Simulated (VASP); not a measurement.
TiAs:

```
CELL_PARAMETERS angstrom
3.65000 0.00000 0.00000
-1.82500 3.16099 0.00000
0.00000 0.00000 12.30000
ATOMIC_POSITIONS crystal
Ti 0.33333 0.66667 0.12500
Ti 0.66667 0.33333 0.62500
Ti 0.33333 0.66667 0.37500
Ti 0.66667 0.33333 0.87500
As 0.00000 0.00000 0.00000
As 0.00000 0.00000 0.50000
As 0.33333 0.66667 0.75000
As 0.66667 0.33333 0.25000
```

```yaml
Program: VASP 6.6.1
Task: relaxation of cell and atoms
Functional: LDA
Potentials_or_basis: VASP PAW LDA potentials, release 64 (Ti_sv, As)
Cutoff: 600 eV
k_mesh: 12 × 12 × 3
Occupations: methfessel-paxton, width 0.1 eV
Spin: no spin polarisation
```

At the start: pressure -8.7 GPa; volume 17.74 Å³/atom.

Problem. Where does the relaxation end?

Solution. Over 10 steps the energy falls by 68.4 meV/atom and the volume is 16.38 Å³/atom (-7.7 %); space group P6_3/mmc (No. 194, to 0.05 Å).

The path:
| step | energy change (eV) | largest force (eV/Å) | pressure (GPa) | volume (Å³) |
| --- | --- | --- | --- | --- |
| 1 | 0.0000 | 0.8788 | -8.75 | 141.91 |
| 2 | -0.2060 | 0.9479 | 10.34 | 122.93 |
| 3 | -0.3954 | 0.9796 | 1.29 | 130.19 |
| 4 | -0.5282 | 0.3262 | 1.15 | 129.93 |
| 5 | -0.5405 | 0.0412 | 1.23 | 129.84 |
| 6 | -0.5406 | 0.0088 | 1.24 | 129.83 |
| 7 | -0.5423 | 0.0149 | -1.22 | 132.18 |
| 8 | -0.5461 | 0.0122 | -0.11 | 131.11 |
| 9 | -0.5471 | 0.0094 | -0.07 | 131.07 |
| 10 | -0.5474 | 0.0072 | -0.02 | 131.05 |

Final structure:
```
Ti As
1.0
     3.56885    0.00000    0.00000
    -1.78443    3.09072    0.00000
     0.00000    0.00000   11.88059
Ti As
4 4
Direct
  0.33333 0.66667 0.11708
  0.66667 0.33333 0.61708
  0.33333 0.66667 0.38292
  0.66667 0.33333 0.88292
  0.00000 0.00000 0.00000
  0.00000 0.00000 0.50000
  0.33333 0.66667 0.75000
  0.66667 0.33333 0.25000
```

Time and hardware: the LDA cell relaxation behind this (8 atoms in its input) took 9.3 min of wall time on 2 MPI ranks of Intel Xeon 6975P-C (Granite Rapids). Launch command: `mpirun -np 2 vasp_std > vasp.out`. The host was shared, so the time is rough.
